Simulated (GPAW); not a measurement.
Input of a GPAW 26.7.0 run:

The input run.py:

```python
from ase import Atoms
from ase.dft.bandgap import bandgap
from ase.io import write
from ase.units import GPa
from gpaw import GPAW, PW

atoms = Atoms(['Sb', 'Sn'],
              cell=[[2.1534146819, 1.2432745463, 3.5737473948],
                    [-2.1534146819, 1.2432745463, 3.5737473948],
                    [0.0, -2.4865490925, 3.5737473948]],
              scaled_positions=[[0.503799, 0.503159, 0.504821],
                                [0.006392, -0.00721, 0.007445]],
              pbc=True)

calc = GPAW(mode=PW(600),
            xc='PBE',
            kpts={'size': (8, 8, 8), 'gamma': True},
            occupations={'name': 'fermi-dirac', 'width': 0.05},
            nbands=25,
            convergence={'density': 1e-05, 'energy': 1e-05},
            maxiter=150,
            txt='gpaw.txt')
atoms.calc = calc
energy = atoms.get_potential_energy()
forces = atoms.get_forces()
stress = atoms.get_stress()
calc.write('gs.gpw')
write('result.traj', atoms)
print(f'Energy: {energy:.6f} eV')
print('Forces (eV/A):')
print(forces.round(4))
print('Stress (GPa):', (stress / GPa).round(3))
print('Fermi level:', round(calc.get_fermi_level(), 4), 'eV')
print(f'Gap: {bandgap(calc)[0]:.4f} eV, direct: {bandgap(calc, direct=True)[0]:.4f} eV')
```

Potentials or basis: GPAW PAW data sets (gpaw-data 1.2.1), pw.

Command:

```bash
$ OMP_NUM_THREADS=1 python run.py
```

**Question.** What does it give for the band gap on the k mesh?

**Answer.** None (metal or under the smearing width).

**Question.** Predict the largest force.

**Answer.** 0.075 eV/Å.

**Question.** Predict the pressure.

**Answer.** 1.5 GPa.

Stress tensor (GPa, compression positive):
```
 1.75  0.01 -0.01
 0.01  1.76  0.01
-0.01  0.01  0.96
```

Spin-orbit coupling is left out, which matters for the levels of Sb.

Run time: the PBE single point behind this (2 atoms in its input) took 2.1 min of wall time on one thread of Intel Xeon 6975P-C (Granite Rapids). The host was shared with other jobs, which can slow a run.
